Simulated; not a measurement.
Run this with the program through its Python package and show what comes out.

The script, `laof.py`:
```python
"""Density of LaOF less that of its sublattices."""

import warnings

import dft as az
import numpy as np

vectors0 = np.array([
    [4.091, 0.0, 0.0],
    [0.0, 4.091, 0.0],
    [0.0, 0.0, 5.852],
])
sites = [
    ("La", [0.0, 0.5, 0.778]),
    ("La", [0.5, 0.0, 0.222]),
    ("O", [0.0, 0.0, 0.5]),
    ("O", [0.5, 0.5, 0.5]),
    ("F", [0.0, 0.0, 0.0]),
    ("F", [0.5, 0.5, 0.0]),
]


def build(cell):
    crystal = az.Crystal(lattice=az.Lattice.of(cell))
    for symbol, position in sites:
        crystal = crystal.atom(symbol, position)
    return crystal

warnings.simplefilter("ignore", az.DeckWarning)

# same cell, cutoff and mesh for the crystal and its parts
def solve(crystal):
    return (
        crystal.calculation()
        .functional("pbesol", dispersion="d3bj")
        .occupations("cold")
        .mixing("broyden", preconditioner="resta")
        .scf(max_iterations=80, extra_bands=6, lower_state_search="light")
        .basis(460, grid_basis="typed")
        .kpoints(4, 4, 3)
        .density()
        .run(threads=1)
    )


whole = solve(build(vectors0))
difference = whole.density().channels[0].density_e_per_ang3.copy()
binding = whole.report["free_energy_ev"]
for element in ["La", "O", "F"]:
    part = az.Crystal(lattice=az.Lattice.of(vectors0))
    for symbol, position in sites:
        if symbol == element:
            part = part.atom(symbol, position)
    alone = solve(part)
    difference -= alone.density().channels[0].density_e_per_ang3
    binding -= alone.report["free_energy_ev"]
    print(f"{element} sublattice: {alone.report['n_electrons']:g} electrons, {alone.report['n_iterations']} iterations")

voxel = abs(np.linalg.det(vectors0)) / difference.size
print(f"energy of the crystal less its unpolarised sublattices: {binding / len(sites):.4f} eV/atom")
print(f"net charge of the difference {difference.sum() * voxel:.5f} e, charge moved {0.5 * np.abs(difference).sum() * voxel:.3f} e")
print(f"extremes {difference.min():.4f} and {difference.max():.4f} e/A^3")
for (symbol, position) in sites:
    index = tuple(int(round(p * n)) % n for p, n in zip(position, difference.shape))
    print(f"  change of the pseudo-density at the grid point nearest {symbol}: {difference[index]:+.4f} e/A^3")
```

```console
$ python laof.py
La sublattice: 22 electrons, 7 iterations
O sublattice: 12 electrons, 6 iterations
F sublattice: 14 electrons, 7 iterations
energy of the crystal less its unpolarised sublattices: -5.5279 eV/atom
net charge of the difference -0.00000 e, charge moved 1.800 e
extremes -0.3902 and 0.3654 e/A^3
  change of the pseudo-density at the grid point nearest La: +0.0736 e/A^3
  change of the pseudo-density at the grid point nearest La: +0.0736 e/A^3
  change of the pseudo-density at the grid point nearest O: -0.0889 e/A^3
  change of the pseudo-density at the grid point nearest O: -0.0889 e/A^3
  change of the pseudo-density at the grid point nearest F: +0.1096 e/A^3
  change of the pseudo-density at the grid point nearest F: +0.1096 e/A^3
```

Notes:
- These settings explore the input space; cutoff and mesh may be short of convergence.
- Densities and potentials on the grid are those of the valence electrons, and inside the cores they hang on the potentials used.
- The starting cell is as deposited in a crystallographic database; the results hold for this polymorph, which needn't be the stable one.
- Charge moved counts every rearrangement, bonding and polarisation too, and is no transfer between atoms; the bare sublattices are artificial references. Values near the nuclei depend on the potentials.
- Timing: 5 s on 1 thread of Arm Neoverse V2, with other jobs on the host, peak memory 0.42 GiB.

(Lines on the test bed's own set-up are left out of the output.)
